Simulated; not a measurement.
**TaF3: the effect of functional**

Crystal: TaF3.

```
Ta F
1.0
     3.87502    0.00000    0.00000
     0.00000    3.87502    0.00000
     0.00000    0.00000    3.87502
Ta F
1 3
Direct
  0.00000 0.00000 0.00000
  0.00000 0.00000 0.50000
  0.00000 0.50000 0.00000
  0.50000 0.00000 0.00000
```

The cell isn't the ideal one: volume scaled by 0.98.

Alike in all runs:

- Program: an electronic-structure code
- Task: single point
- Potentials or basis: built-in PAW
- Cutoff: 420 eV (not typed: the program's choice for these potentials)
- k mesh: 7 × 7 × 7
- Occupations: fermi-dirac, width 0.05 eV
- Spin: no spin polarisation

```tsv
functional	pressure (GPa)
LDA	?
PBE	30.1
PBEsol	24.8
```

What does the run with functional LDA give?

Pressure 19.7 GPa.

Caveats: the PAW data sets come from PBE, with cores solved anew for the run's functional, which leaves a small shift of forces and pressure (some runs).

Wall time of the runs with 4 atoms in the input: PBEsol single point, 2.8 s; LDA single point, 3.1 s; PBE single point, 4 s. They ran on one thread of Intel Xeon at 2.3 GHz. This isn't a like-for-like benchmark. The hosts were shared with other jobs. The program was a development build.
